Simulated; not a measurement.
Clean, relaxed (110) surface of W, space group Im-3m (No. 229) (top face towards +c; held atoms: 1, 2, 3, 4):

```yaml
crystal:
  lattice:
    - [5.47220, 0.00000, 0.00000]
    - [-1.82407, 5.15924, 0.00000]
    - [0.00000, 0.00000, 20.46803]
  atoms:
    - { symbol: W, position: [0.25000, 0.25000, 0.39085] }
    - { symbol: W, position: [0.25000, 0.75000, 0.39085] }
    - { symbol: W, position: [0.75000, 0.25000, 0.39085] }
    - { symbol: W, position: [0.75000, 0.75000, 0.39085] }
    - { symbol: W, position: [0.50000, 0.50000, 0.49763] }
    - { symbol: W, position: [0.50000, 0.00000, 0.49763] }
    - { symbol: W, position: [0.00000, 0.50000, 0.49763] }
    - { symbol: W, position: [0.00000, 0.00000, 0.49763] }
    - { symbol: W, position: [0.75000, 0.75000, 0.60437] }
    - { symbol: W, position: [0.75000, 0.25000, 0.60437] }
    - { symbol: W, position: [0.25000, 0.75000, 0.60437] }
    - { symbol: W, position: [0.25000, 0.25000, 0.60437] }
```

These are results of DFT PBE+D3(BJ), scalar-relativistic, plane waves, PAW, not measurements. Plane waves to 420 eV, a k mesh through Γ of 4×4×1 on the computed 18-atom cell and Gaussian smearing (0.10 eV); no spin polarisation. The cell repeats along c with a dipole correction in the vacuum.

CH3OH is put on the top face, one molecule per 28.2 Å², and relaxed from 3 starts; the cell is lengthened along c to keep the vacuum. E_ads is per molecule, from the clean relaxed slab and the free relaxed molecule; negative means bound; no zero-point or thermal terms, forces under 0.04 eV/Å, and the free molecule is spin-polarised where open-shell. Heights count from the highest slab atom. Δp counts per cell along +c.

```tsv
start	E_ads (eV)	molecule	lowest atom's height (Å)	shortest contact	Δφ top (eV)	Δp (e·Å)
upright, lowest atom H over a hollow W-W-W site	-0.91	whole	2.20	O–W 2.29 Å	-1.88	+0.298
random tilt, lowest atom H over a bridge W-W site	-0.85	whole	2.20	O–W 2.31 Å	-1.83	+0.290
heteroatom down, lowest atom H over a bridge W-W site	-0.91	whole	2.21	O–W 2.29 Å	-1.90	+0.301
```

Each end is the local minimum that its start leads to.

Spin polarisation was left out, and a magnetic state may lie lower.

Wall time of the runs, where recorded: PBE+D3(BJ) cell relaxation, 1.4 s; PBE+D3(BJ) single point (3 runs, 6 to 18 atoms), 1.9 to 9.7 s each; PBE+D3(BJ) relaxation (4 runs, 12 to 18 atoms), 21 s to 6.9 min each. They ran on 4 threads of Intel Xeon 6975P-C (Granite Rapids) or Intel Xeon Platinum 8488C (Sapphire Rapids). Launch command of the longest: `dft run input.yaml --threads 4 --pin off --max-ram 12288MiB --backend cpu --events-out ev --progress --plain --runs-dir out`. Each time covers all that its run computed. The hosts were shared, and the program was a development build.
